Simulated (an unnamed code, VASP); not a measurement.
SnS2 (Berndtite-2T): VASP and the unnamed code over several settings

```
Sn S
1.0
     3.56471    0.00000    0.00000
    -1.78236    3.08713    0.00000
     0.00000    0.00000    5.74821
Sn S
1 2
Direct
  0.00000 0.00000 0.00000
  0.66667 0.33333 0.75000
  0.33333 0.66667 0.25000
```

Change from the starting cell: volume scaled by 0.94.

Single points on this cell with VASP 6.6.1 and the unnamed code. Each row is one pair of runs. Alike in all rows: spin: off; k mesh: 8 × 8 × 5; smearing: fermi-dirac, width 0.05 eV; VASP's potentials, cutoff: VASP PAW PBE potentials, release 64 (Sn_d, S), 520 eV.

```tsv
level	unnamed code's potentials, cutoff	gap on the k mesh at the Fermi level (eV), VASP	gap on the k mesh at the Fermi level (eV), the unnamed code	least direct gap on the mesh (eV), VASP	least direct gap on the mesh (eV), the unnamed code	pressure (GPa), VASP	pressure (GPa), the unnamed code
PBE	unnamed-code PAW earlier set, 770 eV	1.62	1.60	2.10	2.10	10.6	10.8
PBE	PseudoDojo stringent (PBE files), 1388 eV	1.62	1.59	2.10	2.10	10.6	10.9
PBE	unnamed-code PAW, 420 eV	1.62	1.60	2.10	2.10	10.6	10.8
PBE	unnamed-code NC with PseudoDojo standard (PBE files), 980 eV	1.62	?	2.10	?	10.6	?
PBEsol	unnamed-code PAW, 420 eV	1.52	1.50	2.01	2.01	7.2	7.3
```

Fill in what the unnamed code gave in row 4.

gap on the k mesh at the Fermi level (eV): 1.60; least direct gap on the mesh (eV): 2.10; pressure (GPa): 10.8.

Caveats: spin-orbit coupling is left out, which moves the levels of the heavy elements (some rows); this functional lacks dispersion, which binds the layers, so the pressure and a relaxed spacing across them are unreliable (some rows); an odd mesh through Γ misses points on the zone boundary, where band edges often lie (VASP); the PAW data sets were made with another functional, which shifts forces and pressure a little (VASP); odd divisions of the mesh miss points on the zone boundary, where band edges often lie, so the gap on the mesh can be too wide (unnamed code); the PAW data sets come from PBE, with cores solved anew for the run's functional, which leaves a small shift of forces and pressure (unnamed code).

Wall times: PBEsol single point in the unnamed code, 2.6 s on one thread; PBE single point in the unnamed code (4 runs), 2.8 to 5 s each on 1 to 2 threads. They ran on various Intel Xeon processors. The hosts were shared, so the times are rough. The unnamed code was a development build.
